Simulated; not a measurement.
MnNi3, 4 atoms in the cell. The typed cell holds 4 atoms: a = 3.593 Å, b = 3.593 Å, c = 3.593 Å, α = 90.00°, β = 90.00°, γ = 90.00°.  The cell isn't the ideal one: atoms moved at random, drawn with an rms of 0.05 Å.

```yaml
Program: an electronic-structure code
Task: single point
Functional: PBEsol
Potentials_or_basis: all-electron LAPW, scalar-relativistic
Cutoff: 311 eV (chosen from the basis error)
Basis_error_allowed: 0.001 eV/atom
k_mesh: 7 × 7 × 7
Occupations: fermi-dirac, width 0.05 eV
Spin: collinear spin, ferromagnetic start
Starting_moments: "[1.0, 1.0, 1.0, 4.0] μB"
```

Potentials or basis: all-electron LAPW, scalar-relativistic.

Command:

```bash
$ dft run input.yaml --threads 4 --pin off --max-ram 12288MiB --backend cpu --events-out ev --progress --plain --runs-dir out
```

Hardware: 4 threads of Arm Neoverse V1 (shared host).

Question: Estimate the wall time of this run.

Answer: Wall time 4 min on 4 threads of Arm Neoverse V1, on a shared host, peak memory 1.9 GiB. Counts: scf iterations 15, plane waves 587, k points 172, bands 46.
